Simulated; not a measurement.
Zone-centre modes in TlInTe2

All numbers below come from DFT PBE+D3(BJ), scalar-relativistic, plane waves, PAW. The runs took a 420 eV cutoff, a Γ-centred 6×6×6 mesh and Gaussian smearing (0.03 eV). Spin–orbit coupling is left out, which can shift energies with elements as heavy as these. No spin polarisation.

Zero of the scan (relaxed at this level; it needn't be the usual structure):

```yaml
crystal:
  lattice:
    - [-4.22363, 4.22363, 3.59405]
    - [4.22363, -4.22363, 3.59405]
    - [4.22363, 4.22363, -3.59405]
  atoms:
    - { symbol: Tl, position: [0.25000, 0.25000, 0.00000] }
    - { symbol: Tl, position: [0.75000, 0.75000, 0.00000] }
    - { symbol: In, position: [0.75000, 0.25000, 0.50000] }
    - { symbol: In, position: [0.25000, 0.75000, 0.50000] }
    - { symbol: Te, position: [0.68444, 0.18444, 0.86888] }
    - { symbol: Te, position: [0.18444, 0.31556, 0.50000] }
    - { symbol: Te, position: [0.31556, 0.81556, 0.13112] }
    - { symbol: Te, position: [0.81556, 0.68444, 0.50000] }
```

Harmonic modes by finite displacements of 0.02 Å, without the LO–TO term.

(1) At this geometry, is the structure stable against these modes?

(2) List the wavenumbers in cm⁻¹.

Results:

(1) Yes: no mode is imaginary beyond 10 cm⁻¹, and only the three translations lie near zero.

(2) 0, 0, 0, 26, 30, 33, 33, 39, 39, 46, 46, 75, 76, 76, 77, 84, 103, 122, 134, 134, 136, 156, 156, 182.

Cost: 1 run of about 8.1 core-minutes, on Arm Neoverse V2 (shared hosts).